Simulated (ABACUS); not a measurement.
FeHO2:

```xyz
8
Lattice="1.5300 -6.2550 0.0000 1.5300 6.2550 0.0000 0.0000 0.0000 3.8700" Properties=species:S:1:pos:R:3 pbc="T T T"
Fe    1.5300    2.1892    2.9025
Fe    1.5300   -2.1892    0.9675
O     1.5300   -5.3167    2.9025
O     1.5300    5.3167    0.9675
O     1.5300   -2.5771    2.9025
O     1.5300    2.5771    0.9675
H     0.0000    0.0000    1.9350
H     0.0000    0.0000    0.0000
```

Measurements of this composition are mostly on another form, of space group No. 62.

Base run:

- Program: ABACUS 3.10.1
- Functional: PBE
- Potentials or basis: PseudoDojo NC SR 0.4.1 PBE standard
- Cutoff: 1361 eV
- Density cutoff: 5442 eV
- Basis: TZDP LCAO (the cutoffs set its grid)
- k mesh: 9 × 9 × 7
- Occupations: fermi-dirac, width 0.05 eV
- Spin: collinear spin, ferromagnetic start
- Starting moments: [3.0, 3.0, 0.0, 0.0, 0.0, 0.0, 0.0, 0.0] μB

Its results: band gap on the k mesh none (metal or under the smearing width); pressure -3.2 GPa; net moment 9.17 μB per cell; site moments Fe +4.21; O +0.15, +0.24; H -0.01 μB; largest force 3.625 eV/Å.

Q: The run is repeated on the same cell with these changes: basis from TZDP LCAO (the cutoffs set its grid) to DZP LCAO (the cutoffs set its grid). What comes out?

A: Band gap on the k mesh none (metal or under the smearing width); pressure -2.9 GPa; net moment 9.06 μB per cell; site moments Fe +4.03; O +0.20, +0.29; H +0.01 μB; largest force 3.560 eV/Å.

Caveats: the atomic orbitals were generated for these runs and aren't a published set; the basis of atomic orbitals isn't converged, which shifts pressures, moduli and gaps; semilocal functionals often make such compounds metallic where correlation or magnetic order opens a gap, which also shifts bond lengths; only a ferromagnetic start was run, and an antiferromagnetic order may lie lower in energy; forces of over 1 eV/Å show positions far from the minimum, so gaps and moduli don't describe the material at rest.

Cost: of two timed runs behind this (PBE single point; inputs of 8 atoms), the shorter took 78 s of wall time and the longer 2.9 min, on 4 MPI ranks of Intel Xeon Platinum 8488C (Sapphire Rapids). Launch command: `OMP_NUM_THREADS=1 mpirun -np 4 abacus > log`. The hosts were shared, so the times are rough.
